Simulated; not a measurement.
What DFT gives for BaSi

```yaml
crystal:
  lattice:
    - [2.44707, 5.82581, 0.00000]
    - [2.44707, -5.82581, 0.00000]
    - [0.00000, 0.00000, -3.97284]
  atoms:
    - { symbol: Si, position: [0.55800, 0.44200, 0.25000] }
    - { symbol: Si, position: [0.44200, 0.55800, 0.75000] }
    - { symbol: Ba, position: [0.85800, 0.14200, 0.25000] }
    - { symbol: Ba, position: [0.14200, 0.85800, 0.75000] }
```

Single point with r2SCAN, no spin polarisation. Cutoff 500 eV, PAW datasets, 8×8×9 Γ-centred k mesh, fermi-dirac filling (width 0.1 eV).

Q: Which element gives electrons and which takes them?

A: Bader charges in e: Ba +1.05, Si -1.05. In the mean Ba gives up most and Si takes most.

Q: Is it stable against the elements?

A: -0.48 eV an atom against the elements' usual phases (free molecules for gases, crystals otherwise, with no correction for O₂ or N₂), so it is bound against them; other compounds may still compete. Relaxing would lower it.

Q: Is there a gap?

A: It is a metal, with about 0.72 states/eV a cell as the mean within 0.25 eV of the Fermi level.

Q: Which atom feels the largest force, and which way?

A: The largest is on Ba3 (and as large on other atoms): 0.19 eV/Å, components (0.00, -0.19, 0.00). It makes 107° with the line to a nearest neighbour, Si2 at 3.30 Å.

Origin: a database entry at a rescaled volume.

Run time: the run behind this (4 atoms in its input) took 87 s of wall time on one thread (processor not recorded). The program was a development build.
